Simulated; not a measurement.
This run on MnCl2 (Scacchite) needs a look.

File input.yaml:

```yaml
crystal:
  lattice:
    - [1.843, 1.0640565461, 5.8233333333]
    - [-1.843, 1.0640565461, 5.8233333333]
    - [0.0, -2.1281130922, 5.8233333333]
  atoms:
    - { symbol: Mn, position: [0.0, 0.0, 0.0] }
    - { symbol: Cl, position: [0.75, 0.75, 0.75] }
    - { symbol: Cl, position: [0.25, 0.25, 0.25] }
hamiltonian:
  xc: pbe
  pseudopotentials: { kind: paw }
magnetization:
  spin_polarized: true
  initial_magnetization: 0.0
  spin_locking: { lock_magnetization: hard }
kpoints:
  mp_grid: { grid: [7, 7, 7] }
scf:
  occupations: { method: fermi_dirac, width: 0.3 }
  n_extra_bands: 0
  max_iter: 50
output:
  forces: true
  stress: true
  eigenvalues: true
```

Potentials or basis: built-in PAW.

Launch:

```sh
$ dft run input.yaml --threads 2 --pin off --max-ram 5632MiB --backend cpu --events-out ev --progress --plain --runs-dir out
```

Output:

```text
Error: inconsistent input (scf.n_extra_bands, scf.occupations.method, magnetization.spin_locking.lock_magnetization): n_bands = 15 leaves no empty band above the 15 bands that the fuller spin channel occupies (lock_magnetization: hard holds 14.5 of the deck's 29 electrons in it), and the occupations search for the Fermi level (a smearing at a finite width, or tetrahedra): a level found among occupied bands alone can fill a metal as an insulator; raise scf.n_extra_bands until at least 16 bands are solved (omitted, it auto-derives to 21) (see scf.n_extra_bands in the input reference)
```

Problem. Diagnose the run.

Solution. The program refused the input. The input holds a flaw that was put in on purpose: too few bands (scf.n_extra_bands = 0; scf.occupations = method fermi_dirac, width 0.3).

A sound run on the same cell differs in these lines of the main input:
```diff
@@ -20,3 +20,2 @@
-  occupations: { method: fermi_dirac, width: 0.3 }
-  n_extra_bands: 0
-  max_iter: 50
+  occupations: { method: fermi_dirac, width: 0.05 }
+  lower_state_search: "off"
```
